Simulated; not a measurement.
## ThRu3B2

**The experiment.** The Crystallography Open Database holds a cell as deposited of hexagonal ThRu3B2 (space group P6/mmm), temperature not stated (1980, doi:10.1021/ic50213a022): a, c = 5.528, 3.070 Å, 13.54 Å³/atom.

Method: PBE, scalar-relativistic; no spin polarisation; PAW, 420 eV, 6×6×10 k-mesh, Gaussian smearing of 0.05 eV. The datasets are the program's generated set soft_2.

```
CELL_PARAMETERS angstrom
5.54528 0.00000 0.00000
-2.77264 4.80236 0.00000
0.00000 0.00000 3.07412
ATOMIC_POSITIONS crystal
Th 0.00000 0.00000 0.00000
B 0.33333 0.66667 0.00000
B 0.66667 0.33333 0.00000
Ru 0.50000 0.00000 0.50000
Ru 0.50000 0.50000 0.50000
Ru 0.00000 0.50000 0.50000
```

The chain of runs began from a cell as deposited in COD, expanded in volume.

The geometry was relaxed with PBE and stays fixed; the gap of the first row includes a band path, the others are on their meshes. A negative pressure means that the level wants a smaller cell.

```json
{"level": "PBE", "k-mesh": "6×6×10", "gap (eV)": "metal", "P (GPa)": "0.0", "f electrons (Löwdin)": "0.73", "rough cost (core-min)": "–"}
{"level": "r²SCAN", "k-mesh": "6×6×10, 500 eV", "gap (eV)": "metal", "P (GPa)": "-2.5", "f electrons (Löwdin)": "0.72", "rough cost (core-min)": "0.5"}
{"level": "PBEsol", "k-mesh": "6×6×10", "gap (eV)": "metal", "P (GPa)": "-7.0", "f electrons (Löwdin)": "0.73", "rough cost (core-min)": "0.18"}
```

(1) What do the gap and the pressure become under LDA (6×6×10)?

(2) What do the gap and the pressure become under PBE with spin–orbit coupling (6×6×10)?

Answers:

(1) Gap zero (metallic), pressure -11.3 GPa; cost about 11 core-seconds.

(2) Gap zero (metallic), pressure -0.1 GPa; cost of the order of 110 core-seconds.

**Reading the ladder.**

To first order a pressure P at this geometry moves the equilibrium volume by ΔV/V ≈ P/B0, with B0 = 231 GPa from PBE's equation of state: r²SCAN −2.52/230.9 = −1.1 %, about 13.5 Å³/atom; PBEsol −7.03/230.9 = −3.0 %, about 13.2 Å³/atom; LDA −11.33/230.9 = −4.9 %, about 13.0 Å³/atom (from 13.64). These are estimates, not relaxations.

The database's cell has 13.54 Å³/atom; among these estimates r²SCAN comes closest.

The pressures rise from LDA over PBEsol to PBE. The gradient terms favour an uneven density and so weaken the binding; PBEsol's are smaller than PBE's, and LDA has none.

**Comparison.** The computed cell (5.545, 3.074 Å, 13.64 Å³/atom) differs from the database's by +0.8 % in volume, about +0.3 % in length. PBE usually overestimates volumes by a few per cent.

Pressures are a third of the stress tensor's trace; costs are rough, on shared cores (Arm Neoverse V1).

ThRu3B2 is metallic at every level, as expected for a kagome net of Ru whose 4d bands are only partly filled. The high bulk modulus fits a framework held together by Ru 4d–B 2p covalency and Ru–Ru bonding, with thorium largely an electron donor. Formally tetravalent thorium has an empty 5f shell, so the Löwdin count of about 0.7 probably reflects 5f character mixed into the occupied Ru–B bands, not a localised f electron. Its near-constancy across the three functionals listed suggests that the differences in pressure don't come from a change in thorium's valence.

Spin–orbit coupling hardly alters the pressure, which is plausible when the strongly split thorium 5f states are mostly empty and the bonding rests on 4d and 2p states. This doesn't rule out band splittings near the Fermi level, which could matter for the low-energy electronic properties while leaving the volume almost untouched. Nor do the pressures show whether the functionals would change the c/a ratio.
